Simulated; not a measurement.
A plane-wave DFT run (scalar-relativistic PAW potentials unless the input names others): input and command.

```yaml
crystal:
  lattice:
    - [-1.7253453662, 1.7253453662, 1.7253453662]
    - [1.7253453662, -1.7253453662, 1.7253453662]
    - [1.7253453662, 1.7253453662, -1.7253453662]
  atoms:
    - { symbol: Xx, position: [0.0, 0.0, 0.0] }
basis:
  ecutwfc: 420
kpoints:
  mp_grid: { grid: [18, 18, 18] }
hamiltonian:
  xc: pbe
scf:
  occupations: { method: gaussian, width: 0.1 }
  max_iter: 50
output:
  forces: true
  eigenvalues: true
  stress: true
```

```bash
dft run input.yaml --threads 1 --pin off --max-ram 1331MiB --backend cpu --events-out ev --progress --plain --runs-dir out
```

Problem. What will the program do with this input?

Solution. The program refuses it, because of an unknown element (crystal.atoms[0].symbol: "Mg" → "Xx"). With the sound run's settings it is accepted.

Abridged log:
```
Error: YAML parse error: error: line 7 column 17: `Xx` is not an element symbol (H … Og, case-exact)
 --> <input>:7:17
  |
5 |     - [1.7253453662, 1.7253453662, -1.7253453662]
6 |   atoms:
7 |     - { symbol: Xx, position: [0.0, 0.0, 0.0] }
  |                 ^ `Xx` is not an element symbol (H … Og, case-exact)
8 | basis:
9 |   ecutwfc: 420
  |
```